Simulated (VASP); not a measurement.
PbI2:

```
CELL_PARAMETERS angstrom
4.55500 0.00000 0.00000
-2.27750 3.94475 0.00000
0.00000 0.00000 6.97700
ATOMIC_POSITIONS crystal
Pb 0.00000 0.00000 0.00000
I 0.66667 0.33333 0.73500
I 0.33333 0.66667 0.26500
```

Base run:

```yaml
Program: VASP 6.6.1
Functional: LDA
Potentials_or_basis: VASP PAW LDA potentials, release 64 (Pb_d, I)
Cutoff: 520 eV
k_mesh: 6 × 6 × 4
Occupations: gaussian, width 0.02 eV
Spin: spin-orbit coupling, no magnetisation
```

Its results: pressure -1.0 GPa; largest force 0.029 eV/Å.

Problem. The run is repeated on the same cell with these changes: functional from LDA to PBE; potentials or basis from VASP PAW LDA potentials, release 64 (Pb_d, I) to VASP PAW PBE potentials, release 64 (Pb_d, I). What comes out?

Solution. Pressure 1.8 GPa; largest force 0.198 eV/Å.

Caveats: this functional lacks dispersion, which binds the layers, so the pressure and a relaxed spacing across them are unreliable (some runs).

Wall-clock times with 3 atoms in the input: LDA band structure with spin-orbit coupling, 7.5 min; PBE band structure with spin-orbit coupling, 7.7 min. They ran on 2 MPI ranks of Intel Xeon 6975P-C (Granite Rapids). Each time covers all that its run computed. The hosts were shared with other jobs.
